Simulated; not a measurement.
B2W:

```
W B
1.0
     3.02000    0.00000    0.00000
    -1.51000    2.61540    0.00000
     0.00000    0.00000    3.05000
W B
1 2
Direct
  0.00000 0.00000 0.00000
  0.66667 0.33333 0.50000
  0.33333 0.66667 0.50000
```

| Property | Result |
| --- | --- |
| Program | unnamed code |
| Task | relaxation of cell and atoms |
| Functional | PBEsol |
| Dispersion | D4 |
| Potentials or basis | built-in PAW |
| Cutoff | 420 eV (not typed: the program's choice for these potentials) |
| k mesh | 10 × 10 × 9 |
| Occupations | fermi-dirac, width 0.05 eV |
| Spin | no spin polarisation |

At the start: volume 8.03 Å³/atom.

Problem. Where does the relaxation end?

Solution. It ends after 8 steps and the volume is 8.55 Å³/atom (+6.5 %); space group P6/mmm (No. 191, to 0.05 Å).

The path:
| step | energy change (eV) | largest force (eV/Å) | volume (Å³) |
| --- | --- | --- | --- |
| 1 | 0.0000 | 0.0000 | 24.09 |
| 2 | -0.1414 | 0.0000 | 25.60 |
| 3 | -0.1495 | 0.0000 | 25.67 |
| 4 | -0.1564 | 0.0000 | 25.67 |
| 5 | -0.1565 | 0.0000 | 25.64 |
| 6 | -0.1600 | 0.0000 | 25.64 |
| 7 | -0.1601 | 0.0000 | 25.65 |
| 8 | -0.1601 | 0.0000 | 25.65 |

Final structure:
```
W B
1.0
     3.00512    0.00000    0.00000
    -1.50256    2.60251    0.00000
     0.00000    0.00000    3.27986
W B
1 2
Direct
  0.00000 0.00000 0.00000
  0.66667 0.33333 0.50000
  0.33333 0.66667 0.50000
```

Caveat: the plane-wave basis is chosen anew once the cell has moved, so the energies of steps on either side of that aren't comparable; pairwise dispersion overbinds metals, which lowers pressure and volume; the PAW data sets come from PBE, with cores solved anew for the run's functional, which leaves a small shift of forces and pressure.

Time and hardware: a run of the PBEsol+D4 cell relaxation behind this (3 atoms in its input) took 19 s (wall time) on one thread of Intel Xeon at 2.3 GHz, with a peak memory of 0.35 GiB. The command was `dft run input.yaml --threads 1 --pin off --max-ram 3584MiB --backend cpu --events-out ev --progress --plain --runs-dir out`. The host was shared, so the time is rough. The program was a development build.
